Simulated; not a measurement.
# BaTiO3: from the start to rest

Aim: in BaTiO3, a borrowed structure type, volume estimated, relax cell and atoms, then read levels, charges and fields where it ends.

Program: an electronic-structure code. Level of theory: DFT, PBE, spin-orbit coupling, plane waves, PAW. These are calculated values, not measurements.

**Experimental background.**

Bulk $\mathrm{BaTiO_3}$ is a cubic perovskite ($Pm\bar{3}m$) above its Curie point and tetragonal just below it. In single crystals made by solid-state growth, the permittivity at 500 kHz peaks near $136\,^{\circ}\mathrm{C}$ on cooling, while the longitudinal acoustic mode seen by Brillouin scattering jumps near $132\,^{\circ}\mathrm{C}$ [3]. The dielectric constant of a sintered ceramic also places the transition at $132\,^{\circ}\mathrm{C}$ [4]. Calorimetry on a commercial reagent gives 398 K [2], but its 25 K steps fix the transition less closely. Above the transition, the Brillouin shifts for phonons along $\langle 100\rangle$, in backscattering at 532 nm, are about 53 GHz (longitudinal) and 41 GHz (transverse) [3]. A static calculation on the ideal cubic cell finds unstable polar modes, which anharmonic motion stabilises in the hot crystal.

At room temperature the bulk is tetragonal, but fine powders can look cubic. Diffuse reflectance of nanocrystalline powders described as cubic, read from the first derivative of the spectrum, gives optical gaps of 3.20 eV for a sol-gel product calcined at $700\,^{\circ}\mathrm{C}$, with minor $\mathrm{Ba_2TiO_4}$, and 3.28 eV for a commercial nanocrystalline reference [1]. Kubelka-Munk analysis of the same samples gives gaps 0.1 to 0.2 eV lower [1], so the choice of reading matters about as much as the difference between the powders. Local off-centring of titanium, which can persist in powders that look cubic on average, tends to widen the gap relative to the ideal cubic cell.

Sources

[1] "Influence of Rapid Heat Treatment on the Photocatalytic Activity and Stability of Barium Titanates Against a Broad Range of Pollutants" (2024, doi:10.3390/molecules29225350)
[2] "Heat Capacity and Thermodynamic Functions of Titanium-Manganites of Lanthanum, Lithium and Sodium of LaLi2TiMnO6 and LaNa2TiMnO6" (2023, doi:10.3390/molecules28135194)
[3] "Precursor Phenomena of Barium Titanate Single Crystals Grown Using a Solid-State Single Crystal Growth Method Studied with Inelastic Brillouin Light Scattering and Birefringence Measurements" (2018, doi:10.3390/molecules23123171)
[4] "BaTiO3 Functional Perovskite as Photocathode in Microbial Fuel Cells for Energy Production and Wastewater Treatment" (2023, doi:10.3390/molecules28041894)

The runs below aren't set against these values.

## 1. The system as given

The structure is cubic, space group Pm-3m (No. 221). The conventional cell has a = 4.137 Å, b = 4.137 Å, c = 4.137 Å, α = 90.00°, β = 90.00°, γ = 90.00°. Ti (site symmetry m-3m) has 6 O at 2.07 Å as nearest neighbours. O (site symmetry 4/mmm) has 2 Ti at 2.07 Å and 4 Ba at 2.93 Å as nearest neighbours. Ba (site symmetry m-3m) has 12 O at 2.93 Å as nearest neighbours.

The coordinates stand in the input below.

It starts from an earlier solution of the starting cell (checkpoint.read).

## 2. The walk to rest

File input.yaml:

```yaml
crystal:
  lattice:
    - [4.137465, 0.0, 0.0]
    - [0.0, 4.137465, 0.0]
    - [0.0, 0.0, 4.137465]
  atoms:
    - { symbol: Ti, position: [0.5, 0.5, 0.5], spin: 1, spin_axis: [0.0, 0.0, 1.0] }
    - { symbol: O, position: [0.5, 0.5, 0.0] }
    - { symbol: O, position: [0.0, 0.5, 0.5] }
    - { symbol: O, position: [0.5, 0.0, 0.5] }
    - { symbol: Ba, position: [0.0, 0.0, 0.0] }
  symmetry: { tolerance: 0.0003 }
kpoints:
  mp_grid: { grid: [6, 6, 6], shift: [0, 0, 0] }
magnetization:
  noncollinear: true
  spin_orbit: true
scf:
  occupations: { method: cold, width: 0.0252 }
  lower_state_search: "off"
hamiltonian:
  pseudopotentials: { kind: paw_fr }
  xc: pbe
basis:
  ecutwfc: 420
  fft_grid_basis: typed
relax:
  max_steps: 80
  cell: { p_target: 0.0 }
  f_tol: 0.03
output:
  forces: true
  stress: true
  eigenvalues: true
  bader: true
  populations: true
  elf: true
  write_potential: true
  volumetric_format: npy
  dos:
    e_range: [-12, 8]
    de: 0.05
    projected: { site_lists: { Ba: [Ba], O: [O], Ti: [Ti] } }
    method: { smearing: { sigma: 0.1, scheme: gaussian } }
checkpoint:
  read: saved_state
```

The run is started by

```console
$ dft run input.yaml --threads 2 --pin off --max-ram 2560MiB --backend cpu --events-out ev --progress --plain --runs-dir out
```

Log, shortened:

```text
Warning: checkpoint.read: basis.xc_grid differs: saved 1, current 2 (points along each axis for each point of the dense box; where the key is left out runs that use forces, runs that use the stress, dielectric runs by a finite field, finite-displacement phonons, runs of [...]
Warning: RAYON_NUM_THREADS=2 ignored (pool sized by the plan → 2); use --threads N
[...]
Pseudopotentials: kind: paw_fr
Pseudopotential: Ti, paw_fr, valence charge 12, recommended cutoff 420 eV (normal), Ti.paw#standard-fr
Pseudopotential: O, paw_fr, valence charge 6, recommended cutoff 420 eV (normal), O.paw#standard-fr
Pseudopotential: Ba, paw_fr, valence charge 10, recommended cutoff 420 eV (normal), Ba.paw#standard-fr
Functional definition: PBE
[...]
Crystal: 5 atoms, lattice volume = 70.828 Å³
Basis set: ecut = 420 eV, 1357 PW (Γ), exchange–correlation on 60×60×60 points (8 copies of the dense FFT grid, shifted against one another)
Bands: 50, of which v1, the nominal top of the filled ones, is band 40 counted from 1 (39 counted from 0)
Symmetry: 8 space group operations + 8 with time reversal
Magnetic group: BNS 123.345 (UNI 1005), of the structure as read, at distance tolerance 1.2e-3 Å
k-points: 40 of 216 (time reversal used)
Projection manifold: j_resolved (fully-relativistic pseudo-atomic orbitals)
[...]
Starting moments: Σ|m| = 1 μB on 1 of 5 sites; this step starts from the density that it was given
[...]
SCF iter   1: F=—  HF=-10164.151035 eV  |F-HF|=—  |Δ(HF+E_count)|=         —  Δρ=4.32e-3  dr2=1.94e-3  dr2_m=2.05e-4  ethr=3.65e-6  |M|=7.20e-7 ∫|m|=3.35e-3 μB  |m|>n=0.0e0 m-floor=0.0e0 τ_xc=1.4e-7 mc-row=0.0e0  β_m=0.30  ⟨swp⟩=2.2  Hψ=14032  notcnv=0
[...]
spin=Noncollinear: Resta preconditioning applied to the charge; magnetization (m_x, m_y, m_z) channels mix plain (no charge-response kernel on spin).
[...]
spin-set hold released at iteration 9 (site moments contracting): the magnetisation degrees of freedom join the quasi-Newton model from the next iteration; the mixer history was flushed
[...]
WARN: the starting moments were not kept: the SCF closed with an absolute magnetisation of 4.3e-6 μB, where they sum to 1 μB in size (1 site). That is at most 0.1 of that sum. Measured as dr2_m measures the in/out step, that magnetisation stands 4.3e-12 eV from none, at or under the [...]
relax step   1: F+E_penalty+E_count = -10164.16825686 eV  Δ(F+E_penalty+E_count) = +0.000e0 eV  max|allowed force component| = 1.396e-24 eV/Å  Δτ_max = 0.0000 Å  P = -11.635 GPa  Ω = 70.828 Å³  (14 SCF iters, accepted)
Crystal: 5 atoms, lattice volume = 64.166 Å³
[...]
Projection manifold: j_resolved (fully-relativistic pseudo-atomic orbitals)
[...]
spin=Noncollinear: Resta preconditioning applied to the charge; magnetization (m_x, m_y, m_z) channels mix plain (no charge-response kernel on spin).
[...]
SCF iter   8: F=-10164.408431 eV  HF=-10164.408431 eV  |F-HF|=1.14e-8  |Δ(HF+E_count)|=   6.84e-9  S|Δr|=    0.00e0  Δρ=4.89e-6  dr2=1.34e-8  dr2_m=3.74e-12  ethr=5.98e-11  |M|=2.28e-10 ∫|m|=2.17e-6 μB  |m|>n=0.0e0 m-floor=0.0e0 τ_xc=3.3e-16 mc-row=0.0e0  ⟨swp⟩=5.0  Hψ=11589  notcnv=0
```

(Continued in part 2 of 2.)

Cost: the run behind this (5 atoms in its input) took 3.2 min on 2 threads (processor not recorded). The program was a development build.
